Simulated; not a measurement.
# Al2O3 (R3m): relaxation of cell and atoms with PBEsol

Aim: the relaxation of cell and atoms of Al2O3 with PBEsol.

Program: an electronic-structure code. These are calculated values, not measurements. Logs are shortened: lines on timing, memory, paths and dates and some standing lists are left out, and cuts for length are marked.

### 1 The crystal as given

It takes space group R3m (No. 160, trigonal). The conventional cell has a = 3.002 Å, b = 3.002 Å, c = 17.300 Å, α = 90.00°, β = 90.00°, γ = 120.00°. Around Al (site symmetry 3m) lie 5 O at 1.73 to 1.96 Å. Around Al (site symmetry 3m) lie 6 O at 1.96 to 1.98 Å. Around O (site symmetry 3m) lie 4 Al at 1.96 Å. O (site symmetry 3m) has 4 Al at 1.92 to 1.98 Å as nearest neighbours. O (site symmetry 3m) has 3 Al at 1.73 Å as nearest neighbours.

Measurements of this composition are mostly on another form, of space group No. 167.

### 2 Relaxation of cell and atoms, PBEsol

The input, input.yaml:

```yaml
crystal:
  lattice:
    - [1.500843248, 0.8665122532, 5.76671378]
    - [-1.500843248, 0.8665122532, 5.76671378]
    - [0.0, -1.7330245065, 5.76671378]
  atoms:
    - { symbol: Al, position: [0.30673961, 0.30673961, 0.30673961] }
    - { symbol: Al, position: [0.80706128, 0.80706128, 0.80706128] }
    - { symbol: O, position: [0.19349481, 0.19349481, 0.19349481] }
    - { symbol: O, position: [0.41787587, 0.41787587, 0.41787587] }
    - { symbol: O, position: [0.97182741, 0.97182741, 0.97182741] }
hamiltonian:
  xc: pbesol
  pseudopotentials: { kind: paw }
kpoints:
  mp_grid: { grid: [10, 10, 10] }
scf:
  occupations: { method: fermi_dirac, width: 0.05 }
output:
  forces: true
  stress: true
  eigenvalues: true
relax:
  f_tol: 0.01
  max_steps: 40
  cell: { stress_tol: 0.05 }
```

Potentials or basis: built-in PAW.

Command:

```
$ dft run input.yaml --threads 2 --pin off --max-ram 5632MiB --backend cpu --events-out ev --progress --plain --runs-dir out
```

What it wrote:

```text
Warning: RAYON_NUM_THREADS=2 ignored (pool sized by the plan → 2); use --threads N
basis.fft_grid_basis auto: the FFT boxes are laid along the combinations [[1, 0, -1], [0, 1, -1], [0, 0, 1]] of the cell's own vectors, 3.002, 3.002 and 6.021 Å long. The dense box has 24×24×45 points. Along the cell's own vectors, as sized, it would have 45×45×45, 3.52 times as many. Of the 6 symmetry operations that the crystal satisfies within crystal.symmetry.tolerance (time reversal apart; of a slab, those that keep its plane) the dense box along the cell's own vectors carries 6, and the one as laid loses 4 of those. basis.fft_grid_basis: typed keeps the cell's own vectors: state it where this run's energies or levels are differenced outside the engine with another run's, or held beside a run that keeps those vectors.
Engine: dft, x86_64-unknown-linux-gnu
Pseudopotentials: kind: paw
Pseudopotential: Al, paw, valence charge 3, recommended cutoff 420 eV (normal), Al.paw
Pseudopotential: O, paw, valence charge 6, recommended cutoff 420 eV (normal), O.paw
Functional definition: PBEsol
  exchange = pbesol_x
  correlation = pbesol_c
Crystal: 5 atoms, lattice volume = 44.998 Å³
Basis set: ecut = 420 eV, 841 PW (Γ), FFT grids on a1−a3, a2−a3, a3, exchange–correlation on 48×48×90 points (8 copies of the dense FFT grid, shifted against one another)
Bands: 17, of which v1, the nominal top of the filled ones, is band 12 counted from 1 (11 counted from 0)
Symmetry: 6 space group operations
Space group: R3m (ITA 160), of the structure as read, at distance tolerance 3.6e-5 Å
k-points: 116 of 1000 (time reversal used)
Non-local potential: Al, projectors of the file, l = 0: 2, l = 1: 2, l = 2: 1
Non-local potential: O, projectors of the file, l = 0: 2, l = 1: 2, l = 2: 1
PAW form: soft (Blöchl's): semilocal exchange-correlation on the pseudo side does not see the compensation charge
PAW frozen core: Al, regenerated for the run's functional, and the local potential with it (the file was generated under x = pbe(κ = 0.804, μ = 0.2195149727645171), c = pbe(β = 0.06672455060314922))
PAW frozen core: O, regenerated for the run's functional, and the local potential with it (the file was generated under x = pbe(κ = 0.804, μ = 0.2195149727645171), c = pbe(β = 0.06672455060314922))
PAW one-centre angular grid: Al, 110 points (default); XC on 64 Gauss nodes
PAW one-centre angular grid: O, 110 points (default); XC on 64 Gauss nodes
Initial density: superposition of atomic densities (neutral atoms: chi_scale 0, normalization atom), corrected by the library's trained network
Initial wavefunctions: pseudopotential atomic-orbital guess
Functional: x = pbesol(κ = 0.804, μ = 0.12345679012345678), c = pbesol(β = 0.046)
SCF iter   1: F=—  HF=-2738.900335 eV  |F-HF|=—  |Δ(HF+E_count)|=         —  Δρ=1.42e-2  dr2=7.08e-2  ethr=1.77e-3  ⟨swp⟩=5.8  Hψ=11358  notcnv=0
preconditioner: auto → none  [insulator: Δε(μ)=4.047 eV  Ē_g=16.546 eV  σ=0.050 eV  W_gap=1.00  n_scr=10 (ndim 8)  ℏωp=27.1 eV  f_vac=0.000  D(μ)=0.00/eV (n_scr^D=0)  ε∞_Penn≈3.7]
SCF iter   2: F=—  HF=-2738.879711 eV  |F-HF|=—  |Δ(HF+E_count)|=   2.06e-2  Δρ=1.71e-3  dr2=1.37e-3  ethr=2.95e-4  ⟨swp⟩=2.9  Hψ=4581  notcnv=0  defer=110
SCF iter   3: F=—  HF=-2738.879526 eV  |F-HF|=—  |Δ(HF+E_count)|=   1.86e-4  Δρ=6.80e-4  dr2=1.15e-4  ethr=5.73e-6  ⟨swp⟩=2.7  Hψ=2988  notcnv=0  defer=116
SCF iter   4: F=—  HF=-2738.879541 eV  |F-HF|=—  |Δ(HF+E_count)|=   1.58e-5  Δρ=8.05e-5  dr2=2.23e-6  ethr=4.81e-7  ⟨swp⟩=2.0  Hψ=2979  notcnv=0  defer=114
SCF iter   5: F=—  HF=-2738.879513 eV  |F-HF|=—  |Δ(HF+E_count)|=   2.84e-5  Δρ=1.47e-5  dr2=4.68e-8  ethr=9.28e-9  ⟨swp⟩=2.0  Hψ=2894  notcnv=0  defer=113
SCF iter   6: F=-2738.879513 eV  HF=-2738.879513 eV  |F-HF|=1.82e-9  |Δ(HF+E_count)|=   5.86e-9  Δρ=4.19e-6  dr2=4.82e-9  ethr=1.95e-10  ⟨swp⟩=6.0  Hψ=9829  notcnv=0
SCF 1 converged in 6 iterations: F = -2738.879513 eV  dr2 = 4.82e-9
relax step   1: F+E_penalty+E_count = -2738.87951296 eV  Δ(F+E_penalty+E_count) = +0.000e0 eV  max|allowed force component| = 6.124e-2 eV/Å  Δτ_max = 0.0000 Å  P = +2.534 GPa  Ω = 44.998 Å³  (6 SCF iters, dr2 threshold 1.00e-7 eV, accepted)
Crystal: 5 atoms, lattice volume = 45.206 Å³
Initial density: handed on by an earlier stage of this run
Initial wavefunctions: those handed on with the density
iter 1 solved again at ethr=1.85e-6 eV; its pass at ethr=3.10e-3 eV (dr2=4.45e-4 eV) is discarded
SCF iter   1: F=—  HF=-2738.881341 eV  |F-HF|=—  |Δ(HF+E_count)|=         —  Δρ=1.05e-3  dr2=4.23e-4  ethr=1.85e-6  ⟨swp⟩=2.0  Hψ=10683  notcnv=0
preconditioner: auto → none  [insulator: Δε(μ)=4.120 eV  Ē_g=16.576 eV  σ=0.050 eV  W_gap=1.00  n_scr=10 (ndim 8)  ℏωp=27.1 eV  f_vac=0.000  D(μ)=0.00/eV (n_scr^D=0)  ε∞_Penn≈3.7]
SCF iter   2: F=—  HF=-2738.881185 eV  |F-HF|=—  |Δ(HF+E_count)|=   1.56e-4  Δρ=1.87e-4  dr2=1.38e-5  ethr=1.76e-6  ⟨swp⟩=2.0  Hψ=3097  notcnv=0
SCF iter   3: F=—  HF=-2738.881181 eV  |F-HF|=—  |Δ(HF+E_count)|=   3.77e-6  Δρ=7.27e-5  dr2=1.59e-6  ethr=5.75e-8  ⟨swp⟩=2.0  Hψ=3263  notcnv=0
iter 4 did not close the SCF: its close was put off for the readings that it lacked (scf_convergence_deferred on its scf_iter line)
SCF iter   4: F=-2738.881181 eV  HF=-2738.881181 eV  |F-HF|=1.81e-8  |Δ(HF+E_count)|=   2.70e-7  Δρ=8.37e-6  dr2=2.98e-8  ethr=6.61e-9  ⟨swp⟩=2.4  Hψ=3415  notcnv=0
iter 5 did not close the SCF: its close was put off for the readings that it lacked (scf_convergence_deferred on its scf_iter line)
SCF iter   5: F=-2738.881181 eV  HF=-2738.881181 eV  |F-HF|=2.18e-10  |Δ(HF+E_count)|=   6.15e-9  Δρ=2.14e-6  dr2=8.99e-10  ethr=1.24e-10  ⟨swp⟩=2.0  Hψ=2932  notcnv=0
[... 62 lines left out ...]
SCF iter   2: F=—  HF=-2738.884036 eV  |F-HF|=—  |Δ(HF+E_count)|=   2.56e-5  Δρ=3.72e-6  dr2=2.47e-9  ethr=2.57e-11  ⟨swp⟩=3.3  Hψ=4247  notcnv=0
SCF iter   3: F=—  HF=-2738.884036 eV  |F-HF|=—  |Δ(HF+E_count)|=  1.46e-11  Δρ=2.11e-6  dr2=4.99e-10  ethr=1.03e-11  ⟨swp⟩=2.1  Hψ=3018  notcnv=0
iter 4 did not close the SCF: its close was put off for the readings that it lacked (scf_convergence_deferred on its scf_iter line)
SCF iter   4: F=-2738.884036 eV  HF=-2738.884036 eV  |F-HF|=1.27e-11  |Δ(HF+E_count)|=  3.37e-10  Δρ=3.23e-7  dr2=2.27e-11  ethr=2.08e-12  ⟨swp⟩=2.6  Hψ=3300  notcnv=0
iter 5 did not close the SCF: its close was put off for the readings that it lacked (scf_convergence_deferred on its scf_iter line)
SCF iter   5: F=-2738.884036 eV  HF=-2738.884036 eV  |F-HF|=2.27e-12  |Δ(HF+E_count)|=  9.09e-13  Δρ=9.42e-8  dr2=2.85e-12  ethr=1.00e-12  ⟨swp⟩=1.0  Hψ=1972  notcnv=0
iter 6 did not close the SCF: its close was put off for the readings that it lacked (scf_convergence_deferred on its scf_iter line)
SCF iter   6: F=-2738.884036 eV  HF=-2738.884036 eV  |F-HF|=0.00e0  |Δ(HF+E_count)|=  9.09e-13  Δρ=4.56e-8  dr2=5.88e-13  ethr=1.00e-12  ⟨swp⟩=1.0  Hψ=1972  notcnv=0
iter 7 did not close the SCF: its close was put off for the readings that it lacked (scf_convergence_deferred on its scf_iter line)
SCF iter   7: F=-2738.884036 eV  HF=-2738.884036 eV  |F-HF|=4.55e-13  |Δ(HF+E_count)|=    0.00e0  Δρ=1.70e-8  dr2=8.62e-14  ethr=1.00e-12  ⟨swp⟩=1.0  Hψ=1972  notcnv=0
SCF iter   8: F=-2738.884036 eV  HF=-2738.884036 eV  |F-HF|=4.55e-13  |Δ(HF+E_count)|=  4.55e-13  Δρ=6.60e-9  dr2=1.09e-14  ethr=1.00e-12  ⟨swp⟩=1.0  Hψ=4408  notcnv=0
SCF 7 converged in 8 iterations: F = -2738.884036 eV  dr2 = 1.09e-14
relax step   7: F+E_penalty+E_count = -2738.88403586 eV  Δ(F+E_penalty+E_count) = -1.495e-4 eV  max|allowed force component| = 4.952e-4 eV/Å  Δτ_max = 0.0000 Å  P = +0.006 GPa  Ω = 45.479 Å³  stress off target by 7.88e-3 GPa  SCF on the basis re-selected at this cell (its energy is not comparable with the rows above)  (8 SCF iters)
basis re-selected at this cell: Δ(F+E_penalty+E_count) = -1.495e-4 eV, ΔP = +0.003 GPa vs the last step (what re-selecting the basis moved, of the pressure what is left beyond the Pulay correction that the steps carried, after the strain that the cell walked since its last selection, with what the two solves' SCF thresholds leave and, on support functions, any second-order correction that the steps lacked; it is no measure of the basis error at this ecutwfc). This SCF's stress stands 7.88e-3 GPa from its target on what of the cell is left free (relax.cell.stress_tol is 5.00e-2 GPa) and its largest allowed force component is 4.95e-4 eV/Å (relax.f_tol is 1.00e-2 eV/Å): within both
SCF converged after 8 iterations
Free energy (F): -2738.884036 eV
Harris-Foulkes:  -2738.884036 eV  (|F-HF|=4.55e-13)
Internal energy: -2738.884036 eV  (E = F + TS)
E sigma→0 (E₀):  -2738.884036 eV
Fermi energy:    9.655775 eV
--- Per-component energies (eV) ---
  E_band       = 15.021653
  E_kinetic    = 586.875451
  E_local      = -1034.754009  (includes V_loc(G=0)·N_el)
  E_nonlocal   = 163.668509
  E_hartree    = 380.357279
  E_xc         = -301.952724
  E_vxc        = -344.991520  (∫ρ·V_xc dr)
  E_paw        = -1368.384967  (= ΣΔE_a)
  E_vpaw       = -116.498919  (= ΣTr[D̂ρ^β])
  E_aug_tail   = 0.007583  (compensation charges beyond the density's cutoff)
  E_ewald      = -1164.845299
  E_core_change = 0.144142  (= ΣΔE_core)
  E_smearing   = -0.000000  (= −TS)
  E_closure    = -0.000000  (closes the sum)
  Σ components = -2738.884036   (vs F -2738.884036, Δ=0.00e0)
--- Forces (eV/Å), atoms counted from 1 ---
  atom   1  Al     0.00000000    -0.00000000     0.00015025
  atom   2  Al     0.00000000     0.00000000    -0.00012452
  atom   3  O      0.00000000    -0.00000000     0.00029870
  atom   4  O      0.00000000    -0.00000000     0.00016956
  atom   5  O      0.00000000     0.00000000    -0.00049552
  max |Σ_I F_I| component: 1.53e-6 eV/Å
--- Stress (GPa, compression-positive) ---
        0.004322       0.000000       0.000000
        0.000000       0.004322      -0.000000
        0.000000      -0.000000       0.007880
  P = ⅓ Tr σ = 0.0055 GPa (0.055 kbar)
--- Band table (eV; the first three rows and the last of 116) ---
  k-point 0: bands = ["-12.0910", "-10.3345", "-9.2089", "2.5700", "3.1551", "3.7574", "3.7574", "5.6922", "5.6922", "6.5823", "6.5823", "7.6096", "11.6804", "15.1025", "15.2629", "19.8944", "19.8944"]
  k-point 1: bands = ["-11.9879", "-10.2787", "-9.1673", "2.3049", "3.0752", "3.6932", "3.7602", "5.5091", "5.5696", "6.2030", "6.5930", "7.4727", "12.2551", "15.3655", "15.5572", "19.5068", "20.2009"]
  k-point 2: bands = ["-11.6997", "-10.1237", "-9.0710", "1.6934", "2.7599", "3.5319", "3.6533", "4.9041", "5.2882", "5.8501", "6.5870", "7.1422", "13.3799", "15.6284", "16.3848", "18.8453", "19.5813"]
  k-point 115: bands = ["-11.8294", "-10.9850", "-8.7521", "1.5562", "3.7421", "3.7421", "5.4247", "5.7682", "5.7682", "5.7920", "6.5201", "6.5201", "13.1756", "13.8888", "15.0795", "19.8242", "19.8242"]
--- Relaxed structure (5 steps of the walk, 5 accepted, 2 SCFs on fresh bases) ---
  F+E_penalty+E_count = -2738.88403586 eV   max|allowed force component| = 4.952e-4 eV/Å   (the final SCF, on the basis selected at the relaxed cell)
  cell:  # Å, volume = 45.4786 Å³
    - [1.5078354071206814, 0.870549178178085, 5.774421743326372]
    - [-1.5078354071206814, 0.870549178178085, 5.774421743326372]
    - [-5.975849379804099e-19, -1.7410983564062363, 5.774421743318824]
  atoms:
    - { symbol: Al, position: [0.3067139220241809, 0.3067139220241809, 0.30671392202418085] }
    - { symbol: Al, position: [0.8070615700509908, 0.8070615700509908, 0.8070615700509908] }
    - { symbol: O, position: [0.19354374052498213, 0.19354374052498213, 0.1935437405249821] }
    - { symbol: O, position: [0.41788300125155736, 0.41788300125155736, 0.4178830012515573] }
    - { symbol: O, position: [0.971796746148289, 0.971796746148289, 0.9717967461482889] }
```

Wall time 42 s (2 threads of Intel Xeon at 2.70GHz, shared host); peak memory 0.43 GiB.

What came out:

```yaml
Free_energy: -2738.8840 eV
Relaxed_volume: 9.10 Å³/atom
Relaxed_cell: a = 6.031 Å, b = 6.031 Å, c = 6.031 Å, α = 28.96°, β = 28.96°, γ = 28.96°
Space_group_after_relaxing_to_0.05_Å: R3m (No. 160)
Energy_gained_by_relaxing: 0.9 meV/atom
Ionic_steps: 7
Pressure_after_relaxing: 0.0 GPa
Band_gap_on_the_k_mesh: 4.07 eV, direct
```

Step by step:
```csv
step,energy change (eV),largest force (eV/Å),volume (Å³)
1,0.0000,0.0612,45.00
2,-0.0017,0.0470,45.21
3,-0.0016,0.0035,45.46
4,-0.0016,0.0018,45.46
5,-0.0045,0.0019,45.46
6,-0.0044,0.0005,45.48
7,-0.0045,0.0005,45.48
```

Final structure:
```
CELL_PARAMETERS angstrom
1.50784 0.87055 5.77442
-1.50784 0.87055 5.77442
0.00000 -1.74110 5.77442
ATOMIC_POSITIONS crystal
Al 0.30671 0.30671 0.30671
Al 0.80706 0.80706 0.80706
O 0.19354 0.19354 0.19354
O 0.41788 0.41788 0.41788
O 0.97180 0.97180 0.97180
```

Caveat: the plane-wave basis is chosen anew once the cell has moved, so the energies of steps on either side of that aren't comparable; the pressure holds a Pulay correction of +0.9 GPa for the finite cutoff; the PAW data sets come from PBE, with cores solved anew for the run's functional, which leaves a small shift of forces and pressure. A k mesh can miss the band edges.
